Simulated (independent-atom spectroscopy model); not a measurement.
# Data sheet for Mg₃Si₂H₄O₉ from an independent-atom model

Density 2.497 g/cm³ (from a DFT-relaxed cell); formula mass 277 g/mol; mass fractions Mg 26.3 %, Si 20.3 %, H 1.5 %, O 52.0 %.

**Electron-excited X-ray lines.** Calculated thin-foil intensities (RBEB ionisation, xraylib yields and rates) for an ideal detector. Only a fixed set of main lines is modelled (Kα, Kβ; from Sc Lℓ, Lη, Lα, Lβ1-4,6,15, Lγ1-3; from Gd Mα and Mβ, which are rough), and Siegbahn partners within 80 eV are merged at their weighted mean. Lines under 0.5 % are left out.

Conditions: 300 keV beam, spectrum up to 40 keV.

Peaks as energy (keV) (assignment, relative intensity): 0.525 (O Kα1,2, 100.0), 1.254 (Mg Kα1,2, 50.3), 1.740 (Si Kα1,2, 37.8), 1.836 (Si Kβ1,3, 1.0).

**Photoelectron survey.** Simulated without chemical shifts from Dirac-Slater cross sections, dipole angular factors and TPP-2M paths; analyser transmission is flat. The TPP-2M gap parameter is set to 0, which shortens the paths if the solid is an insulator. At this photon energy non-dipole terms are ignored and TPP-2M is extrapolated. Listed are full shells bound by more than 14 eV, with kinetic energy above 150 eV and area above 1 % of the strongest (a doublet is listed only if both partners pass the cuts on binding and kinetic energy, and then whole if its stronger partner passes 1 %); Auger lines and the 2s levels of N, O and F are left out, and shallow levels are bands in real solids.

Conditions: photon energy 9251.7 eV, 60° between source and analyser.

```
binding energy (eV)  assignment  relative intensity
               88.6       Mg 2s                 5.9
              149.7       Si 2s                 7.7
              532.0        O 1s                51.0
             1303.0       Mg 1s                85.9
             1839.0       Si 1s               100.0
```

**Electron mean free paths.** Calculated: TPP-2M for λ, Dirac partial waves of free atoms for elastic scattering, and the effective attenuation length L = λ(1 − 0.738 ω), ω being the single-scattering albedo. The TPP-2M gap parameter is set to 0, which shortens the paths if the solid is an insulator. Both formulas are extrapolated above 2 keV.

TPP-2M valence count per formula unit: 72; free-electron plasmon energy 23.2 eV.

```tsv
energy (eV)	inelastic λ (nm)	elastic (nm)	transport (nm)	albedo	attenuation length (nm)
345	1.12	0.812	3.37	0.250	0.915
573	1.59	1.14	6.92	0.187	1.37
700	1.85	1.31	9.30	0.166	1.62
1200	2.79	1.96	21.5	0.115	2.55
2000	4.18	2.93	49.1	0.079	3.94
5000	8.92	6.44	234	0.037	8.68
8000	13.3	9.86	536	0.024	13.0
10000	16.1	12.1	794	0.020	15.8
```

**X-ray fluorescence.** Simulated primary fluorescence of a thick homogeneous sample (Sherman equation, xraylib cascade cross sections); no secondary enhancement or detector response. Only a fixed set of main lines is modelled (Kα, Kβ; from Sc Lℓ, Lη, Lα, Lβ1-4,6,15, Lγ1-3; from Gd Mα and Mβ, which are rough), and Siegbahn partners within 80 eV are merged at their weighted mean. Lines under 1 keV or 0.3 % are left out.

Conditions: 12 keV photons, incidence 90°, take-off 30° from the surface.

```
energy (keV)  assignment  relative intensity  depth (μm)
       1.254    Mg Kα1,2                39.4         1.2
       1.740    Si Kα1,2               100.0         1.5
       1.836    Si Kβ1,3                 3.2         1.7
```

The depth is the 1/e sampling depth of each line in this geometry.
